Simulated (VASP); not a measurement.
**HfH2: density of states with PBE+D3(BJ)**

Crystal: HfH2.

```
CELL_PARAMETERS angstrom
-1.73900 1.73900 2.18050
1.73900 -1.73900 2.18050
1.73900 1.73900 -2.18050
ATOMIC_POSITIONS crystal
Hf 0.00000 0.00000 0.00000
H 0.25000 0.75000 0.50000
H 0.75000 0.25000 0.50000
```

```yaml
Program: VASP 6.6.1
Task: density of states
Functional: PBE
Dispersion: D3(BJ)
Potentials_or_basis: VASP PAW PBE potentials, release 64 (Hf, H)
Cutoff: 500 eV
k_mesh: 11 × 11 × 11
Occupations: fermi-dirac, width 0.05 eV
Spin: no spin polarisation
k_mesh_for_the_DOS: 17 × 17 × 17
Further_INCAR_settings: ALGO = Normal; EDIFF = 1e-06
```

| Quantity | Value |
| --- | --- |
| Valence electrons inside the program's atomic spheres | Hf 3.25; H 0.59 |
| Dispersion energy per atom | -0.226 eV |

Levels at points of the mesh, in eV from the Fermi level:
| k point | band 1 | band 2 | band 3 | band 4 | band 5 | band 6 | band 7 |
| --- | --- | --- | --- | --- | --- | --- | --- |
| (0.00, 0.00, 0.00) | -11.31 | -1.47 | -0.48 | -0.48 | 0.33 | 1.82 | 3.15 |

States per cell in windows of 0.5 eV (zero at the Fermi level; states under -8 eV left out):
```csv
from (eV),total,Hf1_d,Hf1_p,Hf1_s,H2_s,H3_s,H2_p
-8.0,0.37,0.09,0.04,0.06,0.05,0.05,0.00
-7.5,0.43,0.12,0.05,0.04,0.06,0.06,0.00
-7.0,0.34,0.11,0.04,0.02,0.05,0.05,0.00
-6.5,0.67,0.20,0.10,0.01,0.10,0.10,0.00
-6.0,0.67,0.19,0.11,0.01,0.10,0.10,0.00
-5.5,0.41,0.12,0.06,0.00,0.06,0.06,0.00
-5.0,0.10,0.04,0.01,0.00,0.02,0.02,0.00
-4.5,0.05,0.02,0.00,0.00,0.01,0.01,0.00
-4.0,0.07,0.03,0.00,0.01,0.00,0.00,0.00
-3.5,0.13,0.07,0.01,0.01,0.00,0.00,0.00
-3.0,0.25,0.13,0.02,0.01,0.00,0.00,0.00
-2.5,0.33,0.18,0.02,0.01,0.00,0.00,0.00
-2.0,0.32,0.19,0.02,0.00,0.00,0.00,0.00
-1.5,0.30,0.20,0.01,0.00,0.00,0.00,0.00
-1.0,0.34,0.25,0.01,0.00,0.00,0.00,0.00
-0.5,0.31,0.25,0.01,0.00,0.00,0.00,0.00
0.0,0.35,0.28,0.01,0.00,0.00,0.00,0.00
0.5,0.65,0.49,0.02,0.02,0.00,0.00,0.01
1.0,0.59,0.43,0.02,0.02,0.00,0.00,0.01
1.5,0.56,0.42,0.02,0.02,0.00,0.00,0.00
2.0,0.43,0.32,0.02,0.01,0.00,0.00,0.00
2.5,0.53,0.41,0.02,0.01,0.00,0.00,0.00
3.0,0.78,0.59,0.03,0.04,0.00,0.00,0.01
3.5,0.87,0.69,0.03,0.05,0.00,0.00,0.01
4.0,0.66,0.48,0.03,0.06,0.01,0.01,0.01
4.5,0.66,0.45,0.03,0.07,0.01,0.01,0.01
5.0,0.31,0.16,0.01,0.02,0.01,0.01,0.00
5.5,0.69,0.38,0.04,0.10,0.02,0.02,0.01
6.0,0.53,0.25,0.04,0.09,0.02,0.02,0.01
6.5,0.26,0.11,0.02,0.05,0.01,0.01,0.00
7.0,0.08,0.03,0.01,0.02,0.00,0.00,0.00
7.5,0.03,0.01,0.00,0.01,0.00,0.00,0.00
```

Run time: 22 s on 1 thread of Intel(R) Xeon(R) 6975P-C (Granite Rapids), on a shared host, peak memory 0.22 GiB.

 Spin-orbit coupling is left out, which matters for the levels of Hf.
